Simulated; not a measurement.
Input, command and steps of a relaxation.

```yaml
crystal:
  lattice:
    - [3.69, 0.0, 0.0]
    - [0.0, 3.69, 0.0]
    - [0.0, 0.0, 8.24]
  atoms:
    - { symbol: Zr, position: [0.0, 0.5, 0.268] }
    - { symbol: Zr, position: [0.5, 0.0, 0.732] }
    - { symbol: Ge, position: [0.0, 0.0, 0.0] }
    - { symbol: Ge, position: [0.5, 0.5, 0.0] }
    - { symbol: Se, position: [0.0, 0.5, 0.618] }
    - { symbol: Se, position: [0.5, 0.0, 0.382] }
basis:
  ecutwfc: 420
kpoints:
  mp_grid: { grid: [10, 10, 6] }
hamiltonian:
  xc: pbe
scf:
  occupations: { method: gaussian, width: 0.1 }
output:
  forces: true
  stress: true
  eigenvalues: true
relax:
  adjacent_minimum: "off"
  f_tol: 0.01
  max_steps: 40
```

```bash
dft run input.yaml --threads 1 --pin off --max-ram 2560MiB --backend cpu --events-out ev --progress --plain --runs-dir out
```

These are results of an electronic-structure code, DFT PBE, scalar-relativistic, plane waves, PAW, not measurements.

Of 5 frames 5 are shown, positions in Å and forces in eV/Å; the SCF threshold varies from step to step. The mark taken_back stands on steps that the optimiser undid.

```xyz
6
Lattice="3.6900 0.0000 0.0000 0.0000 3.6900 0.0000 0.0000 0.0000 8.2400" Properties=species:S:1:pos:R:3:forces:R:3 pbc="T T T" step=1 free_energy_over_end_meV_per_atom=3.22
Zr    0.0000    1.8450    2.2083    0.0000    0.0000   -0.4847
Zr    1.8450    0.0000    6.0317    0.0000    0.0000    0.4847
Ge    0.0000    0.0000    0.0000    0.0000    0.0000    0.0000
Ge    1.8450    1.8450    0.0000    0.0000    0.0000    0.0000
Se    0.0000    1.8450    5.0923    0.0000    0.0000    0.0736
Se    1.8450    0.0000    3.1477    0.0000    0.0000   -0.0736
6
Lattice="3.6900 0.0000 0.0000 0.0000 3.6900 0.0000 0.0000 0.0000 8.2400" Properties=species:S:1:pos:R:3:forces:R:3 pbc="T T T" step=2 free_energy_over_end_meV_per_atom=16.65 taken_back
Zr    0.0000    1.8450    2.0892    0.0000    0.0000    1.2280
Zr    1.8450    0.0000    6.1508    0.0000    0.0000   -1.2280
Ge    0.0000    0.0000    0.0000    0.0000    0.0000    0.0000
Ge    1.8450    1.8450    0.0000    0.0000    0.0000    0.0000
Se    0.0000    1.8450    5.1412    0.0000    0.0000   -0.0236
Se    1.8450    0.0000    3.0988    0.0000    0.0000    0.0236
6
Lattice="3.6900 0.0000 0.0000 0.0000 3.6900 0.0000 0.0000 0.0000 8.2400" Properties=species:S:1:pos:R:3:forces:R:3 pbc="T T T" step=3 free_energy_over_end_meV_per_atom=0.01
Zr    0.0000    1.8450    2.1701    0.0000    0.0000    0.0094
Zr    1.8450    0.0000    6.0699    0.0000    0.0000   -0.0094
Ge    0.0000    0.0000    0.0000    0.0000    0.0000    0.0000
Ge    1.8450    1.8450    0.0000    0.0000    0.0000    0.0000
Se    0.0000    1.8450    5.1112    0.0000    0.0000   -0.0233
Se    1.8450    0.0000    3.1288    0.0000    0.0000    0.0233
6
Lattice="3.6900 0.0000 0.0000 0.0000 3.6900 0.0000 0.0000 0.0000 8.2400" Properties=species:S:1:pos:R:3:forces:R:3 pbc="T T T" step=4 free_energy_over_end_meV_per_atom=0.00
Zr    0.0000    1.8450    2.1711    0.0000    0.0000    0.0063
Zr    1.8450    0.0000    6.0689    0.0000    0.0000   -0.0063
Ge    0.0000    0.0000    0.0000    0.0000    0.0000    0.0000
Ge    1.8450    1.8450    0.0000    0.0000    0.0000    0.0000
Se    0.0000    1.8450    5.1071    0.0000    0.0000    0.0123
Se    1.8450    0.0000    3.1329    0.0000    0.0000   -0.0123
6
Lattice="3.6900 0.0000 0.0000 0.0000 3.6900 0.0000 0.0000 0.0000 8.2400" Properties=species:S:1:pos:R:3:forces:R:3 pbc="T T T" step=5 free_energy_over_end_meV_per_atom=0.00
Zr    0.0000    1.8450    2.1713    0.0000    0.0000   -0.0002
Zr    1.8450    0.0000    6.0687    0.0000    0.0000    0.0002
Ge    0.0000    0.0000    0.0000    0.0000    0.0000    0.0000
Ge    1.8450    1.8450    0.0000    0.0000    0.0000    0.0000
Se    0.0000    1.8450    5.1084    0.0000    0.0000    0.0001
Se    1.8450    0.0000    3.1316    0.0000    0.0000   -0.0001
```

It took 2.6 min on 1 thread of Arm Neoverse V1, with other jobs on the host, peak memory 0.63 GiB.